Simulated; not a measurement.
## CaP, one structure, two calculations

Cell: a Materials Project structure (computed, not necessarily an observed phase), taken as it stands.

```cif
data_CaP
_symmetry_space_group_name_H-M 'P-62m'
_symmetry_Int_Tables_number 189
_cell_length_a 7.6536
_cell_length_b 7.6536
_cell_length_c 5.7215
_cell_angle_alpha 90.000
_cell_angle_beta 90.000
_cell_angle_gamma 120.000
loop_
_atom_site_label
_atom_site_type_symbol
_atom_site_symmetry_multiplicity
_atom_site_Wyckoff_symbol
_atom_site_fract_x
_atom_site_fract_y
_atom_site_fract_z
Ca1 Ca 3 g 0.0000 0.6426 0.5000
Ca4 Ca 3 f 0.0000 0.3082 0.0000
P7 P 4 h 0.6667 0.3333 0.2004
P11 P 2 e 0.0000 0.0000 0.6953
```

One atom of each set is listed.

First run. Level of theory: DFT, PBE, plane waves and PAW, scalar-relativistic, 420 eV cutoff, Γ-centred 5×5×6 k-points, Fermi–Dirac smearing 0.05 eV.

```json
{"site": "Ca1", "V_zz (10²¹ V/m²)": "-1.13", "η": "0.33"}
{"site": "Ca4", "V_zz (10²¹ V/m²)": "-1.05", "η": "0.12"}
{"site": "P7", "V_zz (10²¹ V/m²)": "11.88", "η": "0.00"}
{"site": "P11", "V_zz (10²¹ V/m²)": "10.68", "η": "0.00"}
```

Second run. The same atoms and settings, except that the functional is r2SCAN and the cutoff is 500 eV.

(1) What does the second run give?

Results:

(1) 

| site | V_zz | η | change of V_zz |
| --- | --- | --- | --- |
| Ca1 | -1.13 | 0.37 | 0.00 |
| Ca4 | -1.00 | 0.17 | +0.05 |
| P7 | 12.20 | 0.00 | +0.32 |
| P11 | 10.97 | 0.00 | +0.29 |

The largest change of V_zz is on P7, from 11.88 to 12.20. In per cent, |V_zz| changes by -5 to 0 on Ca, +3 on P (all sites that start above 0.5).

For the first run: With a gap of 0.4 eV under a smearing of 0.05 eV the band edges are partly filled, so small gradients can hang on the smearing and the k-mesh.
For the second run: With a gap of 0.6 eV on this mesh, small gradients can still move by 0.1 × 10²¹ V/m² or more as the k-mesh gets denser.

Of two timed runs behind this (inputs of 12 atoms), the shorter needed 21 s of wall time and the longer 40 s, on one thread of Intel Xeon 6975P-C (Granite Rapids). Launch command: `dft run input.yaml --threads 1 --pin off --max-ram 2560MiB --backend cpu --events-out ev --progress --plain --runs-dir out`. The hosts were shared, so the times are rough. The program was a development build.
